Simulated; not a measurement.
# SnS2 (Berndtite-2T): field gradients as cell or settings change

More tests of how the quadrupolar parameters of SnS2 (Berndtite-2T) respond to changes of cell, atoms or settings. The cell is an entry of the Crystallography Open Database (COD). Planned: ions relaxed at fixed cell; a check of width with method with shift; functional r2SCAN at the relaxed positions; a check of dr2_threshold.

Computed with an electronic-structure code (DFT, PBE, plane-wave PAW, default files, scalar-relativistic, frozen cores, as far as a step names no other, unless a step's input says otherwise).

## 1. The starting structure

The structure is trigonal, space group P-3m1 (No. 164). Conventional cell: a = 3.605 Å, b = 3.605 Å, c = 5.460 Å, α = 90.00°, β = 90.00°, γ = 120.00°. Sn (site symmetry -3m) is surrounded by 6 S at 2.55 Å. S (site symmetry 3m) is surrounded by 3 Sn at 2.55 Å.

As a file:

```
Sn S
1.0
     3.60500    0.00000    0.00000
    -1.80250    3.12202    0.00000
     0.00000    0.00000    5.46000
Sn S
1 2
Direct
  0.00000 0.00000 0.00000
  0.66667 0.33333 0.72900
  0.33333 0.66667 0.27100
```

The earlier run gave: gap on the mesh 0.97 eV, largest force 0.021 eV/Å, pressure 7.5 GPa.

Site by site (atoms counted from 1):

| site | atoms | first shell | V_zz (10²¹ V/m²) | η | C_Q (MHz) |
| --- | --- | --- | --- | --- | --- |
| Sn | 1 | 6 S at 2.55 Å | 0.99 | 0.00 | – |
| S | 2, 3 | 3 Sn at 2.55 Å | -3.42 | 0.00 | 5.74 (³³S) |

Conventions: |V_zz| ≥ |V_yy| ≥ |V_xx|, η = (V_xx − V_yy)/V_zz, C_Q = eQV_zz/h. Quadrupole moments are those of Pyykkö's year-2017 table. A dash under C_Q marks elements without a common quadrupolar isotope.

## 2. Ions relaxed at fixed cell

input.yaml

```yaml
crystal:
  lattice:
    - [3.605, 0.0, 0.0]
    - [-1.8025, 3.1220215806, 0.0]
    - [0.0, 0.0, 5.46]
  atoms:
    - { symbol: Sn, position: [0.0, 0.0, 0.0] }
    - { symbol: S, position: [0.6666666667, 0.3333333333, 0.729] }
    - { symbol: S, position: [0.3333333333, 0.6666666667, 0.271] }
kpoints:
  mp_grid: { grid: [14, 14, 8] }
scf:
  occupations: { method: fermi_dirac, width: 0.02 }
hamiltonian:
  xc: pbe
  pseudopotentials: { kind: paw, frozen_core: stored }
output:
  forces: true
  stress: true
  populations: true
  efg: { quadrupole_moments_barn: { Sn: -0.132, S: -0.0694 } }
relax:
  f_tol: 0.02
  max_steps: 60
```

The run is started by

```sh
dft run input.yaml --threads 1 --pin off --max-ram 3072MiB --backend cpu --events-out ev --progress --plain --runs-dir out
```

Log (excerpt; [...] marks lines left out):

```text
Warning: output.stress: scf.convergence.dr2_threshold = 1e-7 eV (the SCF's general default) is looser than the 3e-10 eV advised for a printed stress (1e-10 eV for each atom of the cell: 3). What an SCF threshold leaves in a stress goes as its square root, and in the free energy as the [...]
Warning: RAYON_NUM_THREADS=1 ignored (pool sized by the plan → 1); use --threads N
Sn: output.efg is read without spin–orbit coupling, which moves field gradients at and beside such atoms by some per cent and up to a factor of two; PAW files take it under magnetization.noncollinear and magnetization.spin_orbit
[...]
Pseudopotentials: kind: paw
Pseudopotential: Sn, paw, valence charge 14, recommended cutoff 420 eV (normal), Sn.paw
Pseudopotential: S, paw, valence charge 6, recommended cutoff 420 eV (normal), S.paw
Functional definition: PBE
[...]
Crystal: 3 atoms, lattice volume = 61.452 Å³
Basis set: ecut = 420 eV, 1171 PW (Γ), exchange–correlation on 50×50×80 points (8 copies of the dense FFT grid, shifted against one another)
Bands: 17, of which v1, the nominal top of the filled ones, is band 13 counted from 1 (12 counted from 0)
Symmetry: 12 space group operations
Space group: P-3m1 (ITA 164), of the structure as read, at distance tolerance 3.9e-5 Å
k-points: 168 of 1568
[...]
SCF iter   1: F=—  HF=-7829.236764 eV  |F-HF|=—  |Δ(HF+E_count)|=         —  Δρ=1.27e-3  dr2=7.31e-4  ethr=1.77e-3  ⟨swp⟩=6.4  Hψ=17111  notcnv=0
[...]
  atom   1  Sn    -0.00000000     0.00000000     0.00000000
  atom   2  S      0.00000000    -0.00000000     0.00002162
  atom   3  S      0.00000000     0.00000000    -0.00002162
[...]
--- Stress (GPa, compression-positive) ---
        7.690738      -0.000000      -0.000000
       -0.000000       7.690738       0.000000
       -0.000000      -0.000000       6.958792
  P = ⅓ Tr σ = 7.4468 GPa (74.468 kbar)
--- PAW observables at the nuclei: V_zz in 10²¹ V/m², potentials from the cell's mean, atoms counted from 1 ---
  atom   1  Sn V_zz =    +0.977671   η = 0.0000   by run symmetry: allowed   C_q = -3.1205 MHz
            electrostatic potential = -8171.305893 V   contact ρ = none
  atom   2  S  V_zz =    -3.370635   η = 0.0000   by run symmetry: allowed   C_q = +5.6562 MHz
            electrostatic potential = -1635.783803 V   contact ρ = none
  atom   3  S  V_zz =    -3.370635   η = 0.0000   by run symmetry: allowed   C_q = +5.6562 MHz
            electrostatic potential = -1635.783803 V   contact ρ = none
--- Band table (eV; the first three rows and the last of 168) ---
  k-point 0: bands = ["-13.0243", "-13.0243", "-12.9749", "-12.9443", "-12.9443", "-6.2155", "-3.7951", "1.7470", "7.3420", "7.3420", "7.4504", "7.4504", "8.3478", "10.0070", "11.6175", "13.5705", "13.5705"]
[...]
--- Relaxed structure (5 steps of the walk, 3 accepted, 0 SCFs on fresh bases) ---
  F+E_penalty+E_count = -7829.23605138 eV   max|allowed force component| = 2.162e-5 eV/Å
  atoms:
    - { symbol: Sn, position: [-1.2521215831313726e-35, 0.0, 0.0] }
    - { symbol: S, position: [0.6666666666666666, 0.3333333333333333, 0.7286993889641612] }
    - { symbol: S, position: [0.3333333333333333, 0.6666666666666666, 0.2713006110358389] }
--- Löwdin populations: 3 sites ---
  site symbol       q [e]
     0     Sn     13.2204
     1      S      6.3137
     2      S      6.3137
  spilling = 0.005851 (of n_electrons = 26.000000)
```

Wall time 1.8 min (1 thread of Intel Xeon at 2.50GHz (Skylake/Cascade Lake), shared host); peak memory 0.48 GiB.

Relaxation path:

```tsv
step	energy change (eV)	largest force component (eV/Å)
1	0.0000	0.021
2 (rejected)	0.0000	0.024
3	0.0000	0.021
4 (rejected)	0.0000	0.024
5	0.0000	0.000
```

Atom 3 and its like (S) moved farthest, 0.002 Å; the mean move was 0.001 Å.

The run ends with gap on the mesh 0.96 eV, largest force 0.000 eV/Å, pressure 7.4 GPa.

Against step 1 (V_zz in 10²¹ V/m²):

```tsv
site	atoms	V_zz, step 1	V_zz, step 2	η, step 1	η, step 2
Sn	1	0.99	0.98	0.00	0.00
S	2, 3	-3.42	-3.37	0.00	0.00
```

Like atoms gathered into sites:

```tsv
site	atoms	first shell	V_zz (10²¹ V/m²)	η	C_Q (MHz)
Sn	1	6 S at 2.55 Å	0.98	0.00	–
S	2, 3	3 Sn at 2.55 Å	-3.37	0.00	5.66 (³³S)
```

Direction of the V_zz axis (Cartesian unit vector):

```tsv
site	atom	x	y	z
Sn	1	0.00	0.00	1.00
S	2	0.00	0.00	1.00
```

The sizes of the gradients above 0.15 moved by 1.5 % at S (-3.423 to -3.371). With rigid cores the core electrons don't respond to the crystal's field.

## 3. Settings changed: scf.occupations.width removed, scf.occupations.method = tetrahedron, kpoints.mp_grid.shift = [0.5, 0.5, 0.5]

input.yaml, as its differences from that of step 2:

```diff
@@ -10,5 +10,5 @@
 kpoints:
-  mp_grid: { grid: [14, 14, 8] }
+  mp_grid: { grid: [14, 14, 8], shift: [0.5, 0.5, 0.5] }
 scf:
-  occupations: { method: fermi_dirac, width: 0.02 }
+  occupations: { method: tetrahedron }
 hamiltonian:
@@ -21,4 +21 @@
   efg: { quadrupole_moments_barn: { Sn: -0.132, S: -0.0694 } }
-relax:
-  f_tol: 0.02
-  max_steps: 60
```

The run is started by

```sh
dft run input.yaml --threads 1 --pin off --max-ram 3072MiB --backend cpu --events-out ev --progress --plain --runs-dir out
```

Log (excerpt; [...] marks lines left out):

```text
Warning: output.forces, output.stress, relax.cell or npt_langevin: where a Kohn–Sham band that disperses or a degenerate level is filled in part under the method tetrahedron, the forces or the stress that this run publishes need not agree with its energy (scf.occupations.method in the [...]
Warning: crystal.symmetry: narrowed to the stabiliser of the k-point mesh — unitary ops 12 → 4; excluded 8 operations that carry a point of the 14×14×8 mesh (shift [0.5, 0.5, 0.5]) off the mesh (the run samples exactly the mesh kpoints.mp_grid names, as under crystal.symmetry.detect: [...]
Warning: RAYON_NUM_THREADS=1 ignored (pool sized by the plan → 1); use --threads N
Sn: output.efg is read without spin–orbit coupling, which moves field gradients at and beside such atoms by some per cent and up to a factor of two; PAW files take it under magnetization.noncollinear and magnetization.spin_orbit
[...]
[... 4 set-up lines as earlier in the session ...]
[...]
Crystal: 3 atoms, lattice volume = 61.452 Å³
[...]
  atom   2  S      0.00000191    -0.00000110    -0.02060316
  atom   3  S     -0.00000191     0.00000110     0.02060316
[...]
--- Stress (GPa, compression-positive) ---
        7.745860       0.000055      -0.000041
        0.000055       7.745924       0.000023
       -0.000041       0.000023       7.082875
  P = ⅓ Tr σ = 7.5249 GPa (75.249 kbar)
--- PAW observables at the nuclei: V_zz in 10²¹ V/m², potentials from the cell's mean, atoms counted from 1 ---
  atom   1  Sn V_zz =    +0.990379   η = 0.0002   by run symmetry: allowed   C_q = -3.1610 MHz
            electrostatic potential = -8171.307441 V   contact ρ = none
  atom   2  S  V_zz =    -3.422960   η = 0.0001   by run symmetry: allowed   C_q = +5.7440 MHz
            electrostatic potential = -1635.785377 V   contact ρ = none
  atom   3  S  V_zz =    -3.422960   η = 0.0001   by run symmetry: allowed   C_q = +5.7440 MHz
            electrostatic potential = -1635.785377 V   contact ρ = none
--- Band table (eV; the first three rows and the last of 420) ---
  k-point 0: bands = ["-13.0283", "-13.0231", "-12.9743", "-12.9478", "-12.9457", "-6.1644", "-3.7962", "1.8319", "6.8180", "6.9690", "7.4598", "7.6008", "8.2697", "10.3976", "11.8583", "13.3815", "13.6309"]
[...]
--- Löwdin populations: 3 sites ---
  site symbol       q [e]
     0     Sn     13.2197
     1      S      6.3140
     2      S      6.3140
  spilling = 0.005856 (of n_electrons = 26.000000)
```

Run time: 68 s. Hardware: 1 thread of Intel Xeon at 2.50GHz (Skylake/Cascade Lake), shared host; peak memory 0.61 GiB.

State: gap on the mesh 0.98 eV, largest force 0.021 eV/Å, pressure 7.5 GPa.

(Part 1 of 2 ends here.)
